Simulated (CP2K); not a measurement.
Runs of CP2K 2026.2 on KNbO3. The structure is cubic, space group Pm-3m (No. 221). The conventional cell has a = 4.029 Å, b = 4.029 Å, c = 4.029 Å, α = 90.00°, β = 90.00°, γ = 90.00°. Around Nb (site symmetry m-3m) lie 6 O at 2.01 Å. K (site symmetry m-3m) has 12 O at 2.85 Å as nearest neighbours. O (site symmetry 4/mmm) is surrounded by 2 Nb at 2.01 Å. Measurements of this composition are mostly on another form, of space group No. 38.

```csv
level,cutoff of the non-local correlation (Ry),gap on the mesh (eV),pressure (GPa)
optB88-vdW,300,1.50,0.0
revPBE,-,1.51,(a)
LDA,-,1.41,-6.6
PW91,-,1.49,1.1
MS2,-,1.78,-2.2
PBEsol,-,(b),(c)
```

Alike in all rows: task single point; potentials or basis POTENTIAL_UZH Nb GTH-PBE-q13, K GTH-PBE-q9, O GTH-PBE-q6; DZVP-MOLOPT-PBE-GTH basis; no spin polarisation; cell as given; k mesh 7 × 7 × 7; smearing fermi-dirac 0.05 eV.

Question: Estimate the missing entries.

Answer: (a) 4.1; (b) 1.44; (c) -3.2.

Caveats: the potentials were made for another functional, which shifts forces and pressure; an odd mesh through Γ misses points on the zone boundary, where band edges often lie; the basis of atomic orbitals isn't converged, which shifts pressures, moduli and gaps.

A k mesh can miss the band edges, and the runs leave out spin-orbit coupling on Nb.

Runs at the PBE level aren't shown here.

Wall-clock times with 5 atoms in the input: LDA single point, 2.3 min; PW91 single point, 2.3 min; PBEsol single point, 2.4 min; revPBE single point, 2.5 min; optB88-vdW single point, 3.3 min; MS2 single point, 5.8 min. They ran on one thread of Arm Neoverse N1. Each time covers all that its run computed. The hosts were shared with other jobs, which can slow a run.
